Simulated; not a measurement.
MgAl₂C₂, space group P-3m1, a dry run that shows the plan

Computed with an electronic-structure code, Python API.

`mgal2c2_plan.py`
```python
"""Dry run for MgAl2C2: grids, bands and k-points."""

import dft as az
import numpy as np

vectors = np.array([
    [3.377, 0.0, 0.0],
    [-1.6885, 2.9246, 0.0],
    [0.0, 0.0, 5.817],
])
xtal = (
    az.Lattice.of(vectors)
    .atom("Mg", (0.0, 0.0, 0.0))
    .atom("Al", (1 / 3, 2 / 3, 0.3773))
    .atom("Al", (2 / 3, 1 / 3, 0.6227))
    .atom("C", (1 / 3, 2 / 3, 0.7346))
    .atom("C", (2 / 3, 1 / 3, 0.2654))
)

calculation = xtal.calculation()
calculation = calculation.functional("pbe").kpoints(density=2.5)
calculation = calculation.occupations(az.OccupationsMethod.FIXED)
calculation = calculation.basis(450)
session = calculation.session()
print("features:", ", ".join(session.active_features))
print("SCF threshold (eV):", session.dr2_threshold)
planned = session.plan(dry_run=True)
told = planned.describe()
for name in ("ecut_ev", "ecutrho_ev", "n_bands", "nominal_top_band", "n_pw_range", "fft_dense", "fft_smooth", "n_sym_ops", "cell_volume_ang3"):
    print(f"{name:18s} {told[name]}")
print("irreducible k-points and weights")
for k, weight in zip(told.kpoints_frac, told.kweights):
    print(f"  {k[0]:8.4f} {k[1]:8.4f} {k[2]:8.4f}  {weight:.5f}")
```

Output of `python mgal2c2_plan.py`:
```text
DeckWarning: 8 symmetry operations that the atoms keep within the bar at which the run's group was sought (crystal.symmetry.tolerance 1.0e-5, or twice it) were not taken beside the 4 unitary ones that the detection took (of a slab, those that keep its plane). If the more symmetric cell is meant, write the vectors of [...]
features: AnyPaw, Paw, PbeFamilyXc, StepOccupations
SCF threshold (eV): 1e-07
ecut_ev            450.0
ecutrho_ev         1800.0
n_bands            17
nominal_top_band   12
n_pw_range         [1220, 1275]
fft_dense          [24, 24, 45]
fft_smooth         [24, 24, 45]
n_sym_ops          4
cell_volume_ang3   57.4508687214
irreducible k-points and weights
    0.0000   0.0000   0.0000  0.00926
    0.0000   0.0000   0.3333  0.01852
    0.0000   0.1667   0.0000  0.01852
    0.0000   0.1667   0.3333  0.01852
    0.0000   0.1667  -0.3333  0.01852
    0.0000   0.3333   0.0000  0.01852
    0.0000   0.3333   0.3333  0.01852
    0.0000   0.3333  -0.3333  0.01852
    0.0000  -0.5000   0.0000  0.00926
    0.0000  -0.5000   0.3333  0.01852
    0.1667   0.0000   0.0000  0.03704
    0.1667   0.0000   0.3333  0.03704
    0.1667   0.0000  -0.3333  0.03704
    0.1667   0.1667   0.0000  0.03704
    0.1667   0.1667   0.3333  0.03704
    0.1667   0.1667  -0.3333  0.03704
    0.1667   0.3333   0.0000  0.03704
    0.1667   0.3333   0.3333  0.03704
    0.1667   0.3333  -0.3333  0.03704
    0.3333   0.0000   0.0000  0.03704
    0.3333   0.0000   0.3333  0.03704
    0.3333   0.0000  -0.3333  0.03704
    0.3333   0.1667   0.0000  0.03704
    0.3333   0.1667   0.3333  0.03704
    0.3333   0.1667  -0.3333  0.03704
    0.3333   0.3333   0.0000  0.01852
    0.3333   0.3333   0.3333  0.03704
    0.3333  -0.1667   0.0000  0.01852
    0.3333  -0.1667   0.3333  0.03704
   -0.5000   0.0000   0.0000  0.01852
   -0.5000   0.0000   0.3333  0.03704
   -0.5000   0.1667   0.0000  0.03704
   -0.5000   0.1667   0.3333  0.03704
   -0.5000   0.1667  -0.3333  0.03704
```
(Warnings from the package without file and line, shortened.)

 Fixed occupations are right only where the crystal has a gap.

Timing: the run behind this (5 atoms in its input) needed 0.6 s on one thread of Intel Xeon 6975P-C (Granite Rapids). The host was shared, and the program was a development build.
